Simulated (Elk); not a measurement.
## Turning relativity up and down in BaO

```yaml
crystal:
  lattice:
    - [0.00000, 2.75000, 2.75000]
    - [2.75000, 0.00000, 2.75000]
    - [2.75000, 2.75000, 0.00000]
  atoms:
    - { symbol: Ba, position: [0.00000, 0.00000, 0.00000] }
    - { symbol: O, position: [0.50000, 0.50000, 0.50000] }
```

The cell is entry 5910030 of the Crystallography Open Database, unrelaxed.

Computed with Elk 11.2.3 (with local patches); functional PBE, scalar-relativistic. Settings: a Γ-centred 10×10×10 k mesh, Fermi–Dirac smearing of 0.054 eV, R·Kmax = 7.5, lmax = 8, sphere radii Ba 3.00, O 1.93 bohr, no spin polarisation. Methods: all-electron APW+lo with Dirac cores.

Spin–orbit coupling is left out of the bands (the Dirac cores keep it), which matters for the heavy atoms. The Elk basis is close to the shipped one, so empty levels can be off by a tenth of an eV or more.

The speed of light is multiplied by the factor in the first column at a fixed cell: 100 is the non-relativistic limit, and factors under 1 make relativity stronger than in nature. Core levels are depths below the Fermi level (valence top where gapped); d and s states are counted within 12 eV under the Fermi level.

```csv
c/c0,gap (eV),Ba 4s (eV),Ba 4p splitting (eV),filled s in the sphere (e),"sphere electrons − Z, Ba"
0.75,2.25,253.2,30.22,0.08,?
1,2.00,235.3,15.38,0.07,-1.836
3,1.73,218.4,1.54,0.07,-1.844
5,1.71,217.1,?,0.07,-1.845
100,?,216.5,0.00,0.07,-1.845
```

**Question.** Give the missing entry: row "0.75", column "sphere electrons − Z, Ba".

**Answer.** -1.827.

**Question.** What belongs in the row "100", column "gap (eV)"?

**Answer.** 1.69.

**Question.** What belongs in the row "5", column "Ba 4p splitting (eV)"?

**Answer.** 0.55.

**Question.** How does the Ba 4p splitting scale with c?

**Answer.** From c/c0 = 0.75 to 5 it falls from 30.22 to 0.55 eV, a power of c^-2.11. First-order theory gives c^−2; the excess comes from higher orders in (Z/c)², which pull the p1/2 state in.

Time and hardware: 5 timed runs behind this (inputs of 2 atoms) needed 24 to 27 s of wall time each (median 26 s), on one thread of Arm Neoverse V1. Launch command: `OMP_NUM_THREADS=1 elk`. The hosts were shared with other jobs, which can slow a run.
